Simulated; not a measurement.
# GaSe: from bands to localised orbitals, part 4 of 4

Where do the localised orbitals of GaSe sit, how far are they spread, and how do the settings change that? The runs, in order: PBE, anion s p, 6×6×2; PBE, anion s p, 12×12×2; PBE, anion p, 6×6×2; PBE, all s p, disentangled, 6×6×2; r2SCAN, anion s p, 6×6×2; r2SCAN, anion p, 6×6×2 (level, trial orbitals, Wannier mesh).

Plane waves, PAW.

### Step 6. r2SCAN, anion s p, 6×6×2

input.yaml

```yaml
crystal:
  lattice:
    - [3.7538612271, 0.0, 0.0]
    - [-1.8769306136, 3.2509391849, 0.0]
    - [0.0, 0.0, 16.1141079433]
  atoms:
    - { symbol: Ga, position: [0.3333333333, 0.6666666667, 0.174542502] }
    - { symbol: Ga, position: [0.6666666667, 0.3333333333, 0.674542502] }
    - { symbol: Ga, position: [0.3333333333, 0.6666666667, 0.325457498] }
    - { symbol: Ga, position: [0.6666666667, 0.3333333333, 0.825457498] }
    - { symbol: Se, position: [0.3333333333, 0.6666666667, 0.6026783694] }
    - { symbol: Se, position: [0.6666666667, 0.3333333333, 0.1026783694] }
    - { symbol: Se, position: [0.3333333333, 0.6666666667, 0.8973216306] }
    - { symbol: Se, position: [0.6666666667, 0.3333333333, 0.3973216306] }
kpoints:
  mp_grid: { grid: [6, 6, 2] }
  band_path:
    path:
      - [[0.0, 0.0, 0.0], [0.5, 4.474431127203e-17, 0.0], [0.3333333333333, 0.3333333333333, 0.0], [0.0, 0.0, 0.0], [0.0, 0.0, 0.5], [0.5, 4.474431127203e-17, 0.5], [0.3333333333333, 0.3333333333333, 0.5], [0.0, 0.0, 0.5]]
      - [[0.5, 4.474431127203e-17, 0.5], [0.5, 4.474431127203e-17, 0.0]]
      - [[0.3333333333333, 0.3333333333333, 0.5], [0.3333333333333, 0.3333333333333, 0.0]]
    npoints: 10
hamiltonian:
  xc: r2scan
scf:
  occupations: { method: fixed }
  n_extra_bands: 6
output:
  forces: false
  stress: false
  eigenvalues: true
  wannier:
    kmesh: [6, 6, 2]
    projections: [{ species: Se, l: s, shell: 4 }, { species: Se, l: p, shell: 4 }]
    minimise: true
    write_hr: true
    conv_tol: 1.0e-08
    max_iter: 3000
```

On the command line:

```
> dft run input.yaml --threads 4 --pin off --max-ram 5529MiB --backend cpu --events-out ev --progress --plain --runs-dir out
```

Output (excerpt; [...] marks lines left out):

```text
Warning: RAYON_NUM_THREADS=4 ignored (pool sized by the plan → 4); use --threads N
scf.n_extra_bands = 6 over 58 filled bands (N_el = 116.0): the run solves 64 bands
[...]
Pseudopotentials: kind: paw
Pseudopotential: Ga, paw, valence charge 13, recommended cutoff 500 eV (meta_gga), Ga.paw
Pseudopotential: Se, paw, valence charge 16, recommended cutoff 500 eV (meta_gga), Se.paw
Functional definition: r2SCAN
[...]
Crystal: 8 atoms, lattice volume = 196.650 Å³
[...]
SCF converged after 7 iterations
Free energy (F): -37079.081111 eV
[...]
E sigma→0 (E₀):  -37079.081111 eV
Fermi energy:    7.044891 eV
[...]
--- Band table (eV; the first three rows and the last of 14) ---
[...]
Wannier search: line search 1 of at most 3000: gauge-dependent spread (as the search counts it) 9.1764567 Å², largest recent change 1.4e0 Å² and fall left 8.1e-2 Å² against conv_tol 1.0e-8 Å², 0 stops escaped
```

Wall time 21 s (4 threads of Arm Neoverse V2, shared host); peak memory 1.3 GiB.

wannier.win names the bands that the functions span: 41-44, combinations of 45-58 (counted from 1; 58 are filled). Combinations are drawn from entangled bands, so such a model needn't follow any one band.

The head of wannier.spreads.toml:

```toml
omega_i_ang2 = 28.71504904703295
omega_d_ang2 = 0.030089898514746753
omega_od_ang2 = 2.6772499010003794
omega_total_ang2 = 31.422388846548074
least_projectability = 0.7305059197101039
b_vectors_match_mmn = true
n_iter = 28
converged = true
rejected_fitted_steps = 0
```

The functions (centres in Å, on-site energies from the top of the filled bands):

```tsv
n	x	y	z	spread (Å²)	on-site (eV)	nearest atoms	distance (Å)
1	0.000	2.167	9.374	1.972	-6.059	Se5	0.34
2	1.877	1.084	1.317	1.972	-6.059	Se6	0.34
3	0.000	2.167	14.797	1.972	-6.059	Se7	0.34
4	1.877	1.084	6.740	1.972	-6.059	Se8	0.34
5	0.635	1.801	10.163	1.961	-6.368	Se5	0.86
6	-0.635	1.801	10.163	1.961	-6.368	Se5	0.86
7	0.000	2.900	10.163	1.961	-6.368	Se5	0.86
8	2.512	1.450	2.106	1.961	-6.368	Se6	0.86
9	1.242	1.450	2.106	1.961	-6.368	Se6	0.86
10	1.877	0.351	2.106	1.961	-6.368	Se6	0.86
11	-0.635	1.801	14.008	1.961	-6.368	Se7	0.86
12	0.635	1.801	14.008	1.961	-6.368	Se7	0.86
13	0.000	2.900	14.008	1.961	-6.368	Se7	0.86
14	2.512	1.450	5.951	1.961	-6.368	Se8	0.86
15	1.242	1.450	5.951	1.961	-6.368	Se8	0.86
16	1.877	0.351	5.951	1.961	-6.368	Se8	0.86
```

Along the path each interpolated band stays within 0.01, 0.01, 0.01, 0.01, 0.74, 0.72, 0.82, 0.82, 0.35, 0.37, 0.19, 0.11 and so on, 0.24 at most for the rest, eV of the nearest computed level, from the lowest band up.

### Step 7. r2SCAN, anion p, 6×6×2

Changes to input.yaml since step 6:

```diff
@@ -33,3 +33,3 @@
     kmesh: [6, 6, 2]
-    projections: [{ species: Se, l: s, shell: 4 }, { species: Se, l: p, shell: 4 }]
+    projections: [{ species: Se, l: p, shell: 4 }]
     minimise: true
@@ -38 +38,5 @@
     max_iter: 3000
+  write_density: true
+  write_potential: true
+  elf: true
+  volumetric_format: npy
```

On the command line:

```
> dft run input.yaml --threads 4 --pin off --max-ram 5529MiB --backend cpu --events-out ev --progress --plain --runs-dir out
```

Output (excerpt; [...] marks lines left out):

```text
Warning: RAYON_NUM_THREADS=4 ignored (pool sized by the plan → 4); use --threads N
scf.n_extra_bands = 6 over 58 filled bands (N_el = 116.0): the run solves 64 bands
[...]
Pseudopotentials: kind: paw
Pseudopotential: Ga, paw, valence charge 13, recommended cutoff 500 eV (meta_gga), Ga.paw
Pseudopotential: Se, paw, valence charge 16, recommended cutoff 500 eV (meta_gga), Se.paw
Functional definition: r2SCAN
[...]
Crystal: 8 atoms, lattice volume = 196.650 Å³
[...]
SCF converged after 7 iterations
Free energy (F): -37079.081111 eV
[...]
E sigma→0 (E₀):  -37079.081111 eV
Fermi energy:    7.044891 eV
[...]
--- Band table (eV; the first three rows and the last of 14) ---
[...]
Wannier search: line search 1 of at most 3000: gauge-dependent spread (as the search counts it) 1.0538811 Å², largest recent change 2.0e-1 Å² and fall left 1.7e-3 Å² against conv_tol 1.0e-8 Å², 0 stops escaped
```

Run time: 20 s. Hardware: 4 threads of Arm Neoverse V2, shared host; peak memory 1.4 GiB.

wannier.win names the bands that the functions span: combinations of 45-58 (counted from 1; 58 are filled). Combinations are drawn from entangled bands, so such a model needn't follow any one band.

The head of wannier.spreads.toml:

```toml
omega_i_ang2 = 31.13930208722107
omega_d_ang2 = 0.056890900379058106
omega_od_ang2 = 0.6157873268520719
omega_total_ang2 = 31.8119803144522
least_projectability = 0.6791521656680926
b_vectors_match_mmn = true
n_iter = 33
converged = true
rejected_fitted_steps = 1
```

The functions (centres in Å, on-site energies from the top of the filled bands):

```tsv
n	x	y	z	spread (Å²)	on-site (eV)	nearest atoms	distance (Å)
1	0.254	2.021	9.954	2.651	-3.806	Se5	0.38
2	-0.254	2.021	9.954	2.651	-3.806	Se5	0.38
3	0.000	2.461	9.954	2.651	-3.806	Se5	0.38
4	2.131	1.230	1.897	2.651	-3.806	Se6	0.38
5	1.623	1.230	1.897	2.651	-3.806	Se6	0.38
6	1.877	0.790	1.897	2.651	-3.806	Se6	0.38
7	0.254	2.021	14.217	2.651	-3.806	Se7	0.38
8	-0.254	2.021	14.217	2.651	-3.806	Se7	0.38
9	0.000	2.461	14.217	2.651	-3.806	Se7	0.38
10	1.623	1.230	6.160	2.651	-3.806	Se8	0.38
11	2.131	1.230	6.160	2.651	-3.806	Se8	0.38
12	1.877	0.790	6.160	2.651	-3.806	Se8	0.38
```

Along the path each interpolated band stays within 0.49, 0.37, 0.84, 0.84, 0.49, 0.49, 0.53, 0.12, 0.24, 0.18, 0.21, 0.21 eV of the nearest computed level, from the lowest band up.

### Step 8. All runs side by side

```tsv
run	functions	total spread (Å²)	invariant part (Å²)	mean spread (Å²)	largest miss of a band (eV)	time
PBE, anion s p, 6×6×2	16	32.002	29.281	2.000	0.85	13 s
PBE, anion s p, 12×12×2	16	34.478	31.911	2.155	0.96	23 s
PBE, anion p, 6×6×2	12	32.734	31.994	2.728	0.89	13 s
PBE, all s p, disentangled, 6×6×2	32	53.379	46.589	1.668	0.88	46 s
r2SCAN, anion s p, 6×6×2	16	31.422	28.715	1.964	0.82	21 s
r2SCAN, anion p, 6×6×2	12	31.812	31.139	2.651	0.84	20 s
```

### Step 9. Summary of results

What follows sums up all 4 parts.

| quantity | value |
| --- | --- |
| total spread, PBE, anion s p, 6×6×2 | 32.00 Å² over 16 functions |
| total spread, PBE, anion s p, 12×12×2 | 34.48 Å² over 16 functions |
| total spread, PBE, anion p, 6×6×2 | 32.73 Å² over 12 functions |
| total spread, PBE, all s p, disentangled, 6×6×2 | 53.38 Å² over 32 functions |
| total spread, r2SCAN, anion s p, 6×6×2 | 31.42 Å² over 16 functions |
| total spread, r2SCAN, anion p, 6×6×2 | 31.81 Å² over 12 functions |
| centres of the first set | 0.34 to 0.87 Å from the nearest atom |

**Reading.** With PBE, anion s p, 6×6×2 the 16 functions move off the atoms, with a mean spread of 2.00 Å²; 91 % of the total is gauge invariant. The total spread goes from 32.00 Å² on 6×6×2 to 34.48 Å² on 12×12×2: finite differences in k understate it on coarse meshes, while the largest miss of a band goes from 0.85 to 0.96 eV. On one set and mesh the functional gives 32.00 (PBE), 31.42 (r2SCAN) Å². The disentangled models miss some band by up to 0.9 eV, which may lie outside their frozen windows.
